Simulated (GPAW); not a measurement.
HgS:

```
Hg S
1.0
     0.00000    2.79076    2.79076
     2.79076    0.00000    2.79076
     2.79076    2.79076    0.00000
Hg S
1 1
Direct
  0.00000 0.00000 0.00000
  0.50000 0.50000 0.50000
```

Measurements of this composition are mostly on another form, of space group No. 152.

* Program: GPAW 26.7.0
* Task: single point
* Functional: PBE
* Potentials or basis: GPAW PAW data sets (gpaw-data 1.2.1)
* Cutoff: 600 eV
* Basis: pw
* k mesh: 8 × 8 × 8
* Occupations: fermi-dirac, width 0.05 eV
* Spin: no spin polarisation

On this cell: pressure -0.2 GPa; largest force zero by symmetry; band gap on the k mesh none (metal or under the smearing width).

The same run follows on a disturbed copy (atoms moved at random, drawn with an rms of 0.05 Å):

```
Hg S
1.0
     0.00000    2.79076    2.79076
     2.79076    0.00000    2.79076
     2.79076    2.79076    0.00000
Hg S
1 1
Direct
  0.98708 0.00570 0.00066
  0.50421 0.49313 0.50371
```

Problem. What does the disturbed cell give?

Solution. The energy (extrapolated to zero smearing) moves by +1.7 meV/atom; pressure -0.1 GPa; largest force 0.104 eV/Å; band gap on the k mesh none (metal or under the smearing width).

Forces on the atoms (eV/Å):
```
Hg  -0.042  0.093  0.020
S    0.042 -0.093 -0.020
```

Stress tensor (GPa, compression positive):
```
-0.19  0.02  0.00
 0.02 -0.02 -0.01
 0.00 -0.01 -0.23
```

Of two timed runs behind this (PBE single point; inputs of 2 atoms), the shorter took 18 s of wall time and the longer 2.2 min, on one thread of Arm Neoverse V1. The hosts were shared, so the times are rough.
